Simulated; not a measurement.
Input and command of a calculation (plane waves; scalar-relativistic PAW potentials unless the input names others):

```yaml
crystal:
  lattice:
    - [0.0, 2.9057633336, 2.9057633336]
    - [2.884132341, 0.0216309926, 2.884132341]
    - [2.884132341, 2.884132341, 0.0216309926]
  atoms:
    - { symbol: Sn, position: [0.5, 0.5, 0.5] }
    - { symbol: S, position: [0.0, 0.0, 0.0] }
basis:
  ecutwfc: 420
kpoints:
  mp_grid: { grid: [8, 8, 8] }
hamiltonian:
  xc: pbe
  dispersion: d3bj
scf:
  occupations: { method: gaussian, width: 0.05 }
  mixing: { preconditioner: ldos }
  initial_density: { chi_scale: 0.0 }
  algorithm: density_mixing
output:
  forces: true
  eigenvalues: true
  stress: true
```

```bash
dft run input.yaml --threads 1 --pin off --max-ram 2560MiB --backend cpu --events-out ev --progress --plain --runs-dir out
```

Abridged log:
```
Basis set: ecut = 420 eV, 941 PW (Γ), exchange–correlation on 60×60×60 points (8 copies of the dense FFT grid, shifted against one another)
Bands: 14, of which v1, the nominal top of the filled ones, is band 10 counted from 1 (9 counted from 0)
Symmetry: 8 space group operations
k-points: 95 of 512
SCF iter   1: F=—  HF=-6928.096984 eV  |F-HF|=—  |Δ(HF+E_count)|=         —  Δρ=3.32e-2  dr2=1.16e0  ethr=3.10e-3  ⟨swp⟩=5.7  Hψ=7541  notcnv=0
SCF iter   2: F=—  HF=-6928.479046 eV  |F-HF|=—  |Δ(HF+E_count)|=   3.82e-1  Δρ=5.05e-2  dr2=2.43e0  ethr=3.10e-3  ⟨swp⟩=3.4  Hψ=3372  notcnv=0
SCF iter   3: F=—  HF=-6927.813715 eV  |F-HF|=—  |Δ(HF+E_count)|=   6.65e-1  Δρ=1.35e-2  dr2=1.48e-1  ethr=3.10e-3  ⟨swp⟩=2.9  Hψ=3064  notcnv=0
SCF iter   4: F=—  HF=-6927.772072 eV  |F-HF|=—  |Δ(HF+E_count)|=   4.16e-2  Δρ=1.52e-3  dr2=1.81e-3  ethr=7.42e-4  ⟨swp⟩=2.0  Hψ=2088  notcnv=0
SCF iter   5: F=—  HF=-6927.771525 eV  |F-HF|=—  |Δ(HF+E_count)|=   5.47e-4  Δρ=4.93e-4  dr2=1.49e-4  ethr=9.07e-6  ⟨swp⟩=2.1  Hψ=2296  notcnv=0
SCF iter   6: F=—  HF=-6927.771484 eV  |F-HF|=—  |Δ(HF+E_count)|=   4.18e-5  Δρ=6.28e-5  dr2=1.84e-6  ethr=7.44e-7  ⟨swp⟩=2.2  Hψ=1517  notcnv=0
SCF iter   7: F=—  HF=-6927.771493 eV  |F-HF|=—  |Δ(HF+E_count)|=   9.93e-6  Δρ=9.76e-6  dr2=6.99e-8  ethr=5.00e-10  ⟨swp⟩=5.6  Hψ=8044  notcnv=0
SCF iter   8: F=-6927.771493 eV  HF=-6927.771493 eV  |F-HF|=8.39e-10  |Δ(HF+E_count)|=   5.65e-9  Δρ=1.14e-6  dr2=1.15e-9  ethr=3.49e-10  ⟨swp⟩=2.9  Hψ=4681  notcnv=0
SCF 1 converged in 8 iterations: F = -6927.771493 eV  dr2 = 1.15e-9
SCF converged after 8 iterations
Free energy (F): -6927.771493 eV
Harris-Foulkes:  -6927.771493 eV  (|F-HF|=8.39e-10)
Internal energy: -6927.771493 eV  (E = F + TS)
E sigma→0 (E₀):  -6927.771493 eV
Fermi energy:    9.218948 eV
  E_disp       = -0.683453  (pairwise vdW)
--- Forces (eV/Å), atoms counted from 1 ---
  atom   1  Sn     0.00000000     0.00000000     0.00000000
  atom   2  S      0.00000000     0.00000000     0.00000000
--- Stress (GPa, compression-positive) ---
       -0.016948       0.000000       0.000000
        0.000000      -0.012630      -0.287954
        0.000000      -0.287954      -0.012630
  P = ⅓ Tr σ = -0.0141 GPa (-0.141 kbar)
```

Apart from outputs and empty bands, the input differs from a reference run on usual settings in scf.mixing.preconditioner: not typed → "ldos"; scf.initial_density.chi_scale: not typed → 0.0; scf.algorithm: not typed → "density_mixing". The reference, at the same geometry, gave pressure -0.01 GPa, largest force 0.000 eV/Å, gap on the mesh 0.55 eV. This run converged in 8 SCF iterations (reference: 6) with an energy at zero smearing within 0.01 meV/atom of the reference's, pressure -0.01 GPa, largest force 0.000 eV/Å, gap on the mesh 0.55 eV.

The run took 1.4 s on 1 thread of AMD EPYC 9R45 96-Core Processor (Zen 5) (shared host), peak memory 0.4 GiB.